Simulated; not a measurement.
# SnP (I4mm): equation of state

The task here is to estimate one member of a computed series from the others.

Computed with an electronic-structure code (DFT PBE, scalar-relativistic, plane waves, PAW, unless a step's input says otherwise).

2 further runs of the same task are left out: 2 that didn't finish. Runs told in other sessions of the task aren't counted.

## The starting structure

The structure is tetragonal, space group I4mm (No. 107). Conventional cell: a = 3.865 Å, b = 3.865 Å, c = 6.090 Å, α = 90.00°, β = 90.00°, γ = 90.00°. Around Sn (site symmetry 4mm) lie 5 P at 2.64 to 2.76 Å. P (site symmetry 4mm) has 5 Sn at 2.64 to 2.76 Å in its first shell of neighbours.

As a file:

```cif
data_structure
_symmetry_space_group_name_H-M 'P 1'
_symmetry_Int_Tables_number 1
_cell_length_a 4.0919
_cell_length_b 4.0919
_cell_length_c 4.0919
_cell_angle_alpha 123.629
_cell_angle_beta 123.629
_cell_angle_gamma 83.821
_cell_volume 45.50
loop_
_atom_site_label
_atom_site_type_symbol
_atom_site_fract_x
_atom_site_fract_y
_atom_site_fract_z
_atom_site_occupancy
Sn1 Sn 0.99763 0.99763 0.00000 1
P1 P 0.43037 0.43037 0.00000 1
```

This cell comes from an earlier session at PBE: 22.749 Å³/atom at 0.00 GPa, on a 12×12×12 mesh.

Volume factors to run: 0.980, 1.020, 0.960, 1.040.

The first run:

File input.yaml:

```yaml
crystal:
  lattice:
    - [-1.9197227091, 1.9197227091, 3.0246632437]
    - [1.9197227091, -1.9197227091, 3.0246632437]
    - [1.9197227091, 1.9197227091, -3.0246632437]
  atoms:
    - { symbol: Sn, position: [-0.0023678849, -0.0023678849, 0.0] }
    - { symbol: P, position: [0.4303678849, 0.4303678849, 0.0] }
basis:
  ecutwfc: 420
  ecutrho_ratio: 4
kpoints:
  mp_grid: { grid: [12, 12, 12] }
hamiltonian:
  xc: pbe
scf:
  occupations: { method: gaussian, width: 0.05 }
output:
  forces: true
  stress: true
  eigenvalues: true
relax:
  f_tol: 0.01
  max_steps: 40
  cell: { stress_tol: 0.1, fix: [volume] }
```

Started as:

```
$ dft run input.yaml --threads 2 --pin off --max-ram 2662MiB --backend cpu --events-out ev --progress --plain --runs-dir out
```

Steps of the session up to this table: Scaling the volume by 0.980; Volume × 1.020; At 0.960 of the relaxed volume; Scaling the volume by 1.040.

One table of the session follows, with a row left open; its other results are not shown here.

It belongs to the step «Energy and pressure against volume». 

```
volume (Å³/atom)  energy (meV/atom)  pressure (GPa)
          21.839               6.17            2.22
          22.294               1.61            1.15
          22.749               0.00            0.00
          23.204                  ?               ?
          23.659               4.86           -1.74
```

Q: Estimate the row for volume (Å³/atom) = 23.204 from the others.

Worked estimate for «energy (meV/atom)». A straight line through the neighbours (22.749, 0.00) and (23.659, 4.86) gives 0.00 + (4.86 − 0.00) × (23.204 − 22.749) / (23.659 − 22.749) = 2.43; a parabola fitted to 3 rows on both sides gives 1.08.

The run gave: energy (meV/atom): 1.26; pressure (GPa): -0.83. In «energy (meV/atom)» the line misses by +1.17 and the parabola by -0.18.

Wall times with 2 atoms in the input, where recorded: PBE fixed-volume relaxation (4 runs), 16 to 23 s each; PBE single point, 30 s. They ran on 2 threads of Arm Neoverse V2. This isn't a like-for-like benchmark. The hosts were shared, so the times are rough. The program was a development build.
